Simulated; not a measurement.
# SrAlGeH (P3m1) under strain

SrAlGeH (P3m1) from a database structure, relaxed with r2SCAN. It is trigonal, P3m1 (No. 156); conventional cell a = 4.241 Å, c = 4.983 Å, 19.41 Å³ an atom. Around Sr lie 3 H at 2.51 Å and 6 Ge at 3.29–3.71 Å; around Al lie 1 H at 1.73 Å and 3 Ge at 2.50 Å; around Ge lie 3 Al at 2.50 Å and 6 Sr at 3.29–3.71 Å; around H lie 1 Al at 1.73 Å and 3 Sr at 2.51 Å.

The axes x, y and z are those of this cell:
```yaml
crystal:
  lattice:
    - [4.24130, 0.00000, 0.00000]
    - [-2.12065, 3.67307, 0.00000]
    - [0.00000, 0.00000, 4.98299]
  atoms:
    - { symbol: Sr, position: [0.33333, 0.66667, 0.00022] }
    - { symbol: Al, position: [0.00000, 0.00000, 0.45797] }
    - { symbol: Ge, position: [0.66667, 0.33333, 0.55988] }
    - { symbol: H, position: [0.00000, 0.00000, 0.11113] }
```

Unstrained: PBE gives an indirect gap of 0.690 eV, from k = (-0.026, 0.005, 0.497) to k = (0, 0.453, 0.161); the least direct gap is 1.318 eV at M. With r2SCAN the valence top lies at k = (-0.026, 0.005, 0.497) and the conduction bottom at k = (0, 0.453, 0.161), 1.008 eV higher; the smallest vertical gap, at M, is 1.574 eV. With HSE06 the valence top lies at k = (-0.026, 0.005, 0.497) and the conduction bottom at k = (0, 0.453, 0.161), 1.205 eV higher; the smallest vertical gap, at M, is 1.772 eV. Meshes: PBE 12×12×6, r2SCAN 12×12×6, HSE06 6×6×4. Strains are changes of length per length, and xy shears are angles. After each strain the atoms were relaxed again with r2SCAN within the symmetry that the strain leaves, so tilts or polar shifts that break it weren't tested; points keep the names that they have in the unstrained zone. The values are computed, spin-unpolarised, and not measurements.

Changes of the least gap in eV (an overlap counts as a negative gap):
```json
{"strain": "isotropic -0.34 % on every length", "volume change (%)": "-1.0", "space group": "P3m1", "PBE": "+0.006", "r2SCAN": "+0.007", "HSE06": "+0.007", "energy rise, r2SCAN (meV/atom)": "0.4"}
{"strain": "biaxial -0.35 % in x and y, z held", "volume change (%)": "-0.7", "space group": "P3m1", "PBE": "+0.014", "r2SCAN": "+0.017", "HSE06": "+0.016", "energy rise, r2SCAN (meV/atom)": "0.2"}
{"strain": "xy shear, engineering strain (angle) +5.36 %", "volume change (%)": "-0.1", "space group": "P1", "PBE": "-0.260", "r2SCAN": "-0.278", "HSE06": "-0.302", "energy rise, r2SCAN (meV/atom)": "9.4"}
{"strain": "uniaxial -2.04 % along y", "volume change (%)": "-2.0", "space group": "Cm", "PBE": "-0.060", "r2SCAN": "-0.063", "HSE06": "-0.084", "energy rise, r2SCAN (meV/atom)": "3.7"}
```

Isotropic -0.34 % on every length. HSE06: the gap goes from 1.205 to 1.212 eV (+0.007 eV); the edges go from (-0.026, 0.005, 0.497) → (0, 0.453, 0.161) to (-0.026, 0.013, -1/2) → (0, 0.453, 0.161). Stress change with r2SCAN, compression positive: xx +0.70, yy +0.70, zz +0.38 GPa.

Biaxial -0.35 % in x and y, z held. HSE06: the gap goes from 1.205 to 1.221 eV (+0.016 eV); the edges go from (-0.026, 0.005, 0.497) → (0, 0.453, 0.161) to (-0.029, 0.013, -1/2) → (0, 0.453, 0.161). Stress change with r2SCAN, compression positive: xx +0.64, yy +0.64, zz +0.13 GPa.

Xy shear, engineering strain (angle) +5.36 %. HSE06: the gap goes from 1.205 to 0.903 eV (-0.302 eV); the edges go from (-0.026, 0.005, 0.497) → (0, 0.453, 0.161) to A → (0.453, -0.454, 0.182). Stress change with r2SCAN, compression positive: xx +0.21, yy +0.15, zz +0.09, xy -2.89, xz -0.80, yz +0.08 GPa.

Uniaxial -2.04 % along y, other directions held. HSE06: the gap goes from 1.205 to 1.121 eV (-0.084 eV); the edges go from (-0.026, 0.005, 0.497) → (0, 0.453, 0.161) to A → (0, 0.453, 0.169). Stress change with r2SCAN, compression positive: xx +0.79, yy +3.14, zz +0.46, yz -0.36 GPa.

The runs are scalar-relativistic, without spin-orbit coupling.

Where an edge lies off the special points, it is a point of the mesh or the k point where a search put PBE's edge or least direct gap, reused for the other functionals, whose own edges may lie a little apart.

Coordinates of k points refer to the reciprocal vectors of the primitive cell of the runs.

The meshes of the hybrids are coarse, so their gaps aren't converged to the digits shown.

Wall time of the runs with 4 atoms in the input: PBE single point (5 runs), 6.7 to 26 s each; r2SCAN single point (5 runs), 14 to 58 s each; HSE06 single point (5 runs), 72 s to 2.2 min each. They ran on 4 threads of Arm Neoverse V1. Launch command: `dft run input.yaml --threads 4 --pin off --max-ram 4608MiB --backend cpu --events-out ev --progress --plain --runs-dir out`. The times give a sense of scale, and aren't a controlled comparison. The hosts were shared with other jobs. The program was a development build.
